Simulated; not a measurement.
InAg3:

```
CELL_PARAMETERS angstrom
4.14400 0.00000 0.00000
0.00000 4.14400 0.00000
0.00000 0.00000 4.14400
ATOMIC_POSITIONS crystal
In 0.00000 0.00000 0.00000
Ag 0.50000 0.50000 0.00000
Ag 0.50000 0.00000 0.50000
Ag 0.00000 0.50000 0.50000
```

* Program: an electronic-structure code
* Task: single point
* Functional: PBEsol
* Potentials or basis: built-in PAW
* Cutoff: 420 eV (not typed: the program's choice for these potentials)
* k mesh: 7 × 7 × 7
* Occupations: fermi-dirac, width 0.05 eV
* Spin: no spin polarisation

On this cell: pressure -0.4 GPa; largest force zero by symmetry; band gap on the k mesh none (metal or under the smearing width).

The same run follows on a disturbed copy (atoms moved at random, drawn with an rms of 0.05 Å):

```
In Ag
1.0
     4.14400    0.00000    0.00000
     0.00000    4.14400    0.00000
     0.00000    0.00000    4.14400
In Ag
1 3
Cartesian
  -0.0329 0.0124 0.0060
  2.0175 2.0176 0.0381
  2.0648 0.0129 2.1049
  -0.0315 2.0800 2.0861
```

Task: What does the disturbed cell give?

Result: The energy (extrapolated to zero smearing) moves by +3.4 meV/atom; pressure -0.3 GPa; largest force 0.308 eV/Å; band gap on the k mesh none (metal or under the smearing width).

Forces in eV/Å, atoms in the order of the input:
```
In   0.009 -0.184  0.080
Ag   0.082  0.291 -0.057
Ag  -0.094 -0.165 -0.046
Ag   0.003  0.058  0.023
```

Caveats: the PAW data sets come from PBE, with cores solved anew for the run's functional, which leaves a small shift of forces and pressure.

Time and hardware: of two timed runs behind this (PBEsol single point; inputs of 4 atoms), the shorter needed 4 s of wall time and the longer 37 s, on one thread of Intel Xeon at 2.3 GHz. Launch command: `dft run input.yaml --threads 1 --pin off --max-ram 3584MiB --backend cpu --events-out ev --progress --plain --runs-dir out`. The hosts were shared, so the times are rough. The program was a development build.
